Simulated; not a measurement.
# TiPbO₃ (P4mm): LDA against PBEsol and r²SCAN

```
CELL_PARAMETERS angstrom
3.85403 0.00000 0.00000
0.00000 3.85403 0.00000
0.00000 0.00000 4.05670
ATOMIC_POSITIONS crystal
Ti 0.50000 0.50000 0.54156
Pb 0.00000 0.00000 0.00759
O 0.50000 0.50000 0.10348
O 0.50000 0.00000 0.61429
O 0.00000 0.50000 0.61429
```

This cell (12.05 Å³ an atom) was relaxed by PAW under LDA, and each functional gets its own cell relaxed so. Quantity: harmonic phonons by finite displacements (no LO-TO term; negative means unstable), on a 1×1×1 q mesh.

Runs: (1) LDA, all-electron LAPW, scalar-relativistic; k mesh 4×4×4, fixed occupations, basis error target 0.5 meV/atom. (2) PBEsol, all-electron LAPW, scalar-relativistic; k mesh 4×4×4, fixed occupations, basis error target 1 meV/atom. (3) r²SCAN, all-electron LAPW, scalar-relativistic; k mesh 4×4×4, fixed occupations, basis error target 0.5 meV/atom.

Under LDA: highest mode = 632 cm⁻¹, lowest optical at Γ = 77.0 cm⁻¹.

Problem. Which way does PBEsol move the volume, and by how much?

Solution. a = 3.862, c = 4.250 Å, 12.68 Å³ an atom: 5.2 % larger.

Problem. What does PBEsol give for these quantities?

Solution. 

```tsv
quantity	LDA	PBEsol	change
highest mode	632 cm⁻¹	671 cm⁻¹	+6 %
lowest optical at Γ	77.0 cm⁻¹	92.3 cm⁻¹	+20 %
```

Problem. Which way does r²SCAN move the volume, and by how much?

Solution. a = 3.844, c = 4.474 Å, 13.22 Å³ an atom: 9.7 % larger.

Problem. What does r²SCAN give for these quantities?

Solution. 

| quantity | LDA | r²SCAN | change |
| --- | --- | --- | --- |
| highest mode | 632 cm⁻¹ | 739 cm⁻¹ | +17 % |
| lowest optical at Γ | 77.0 cm⁻¹ | 98.4 cm⁻¹ | +28 % |

Caveats: no spin-orbit coupling on heavy atoms; zone-boundary modes aren't tested.

Wall-clock times, where recorded: PBEsol phonon run, 4.3 min on 2 threads of Intel Xeon Platinum 8488C (Sapphire Rapids); LDA phonon run, 8.1 min on 2 threads of Arm Neoverse V2; r2SCAN phonon run, 11 min on 2 threads of Intel Xeon Platinum 8259CL (Skylake/Cascade Lake). Launch command: `dft run input.yaml --threads 2 --pin off --max-ram 6144MiB --backend cpu --events-out ev --progress --plain --runs-dir out`. The times give a sense of scale, and aren't a controlled comparison. The hosts were shared with other jobs. The program was a development build.
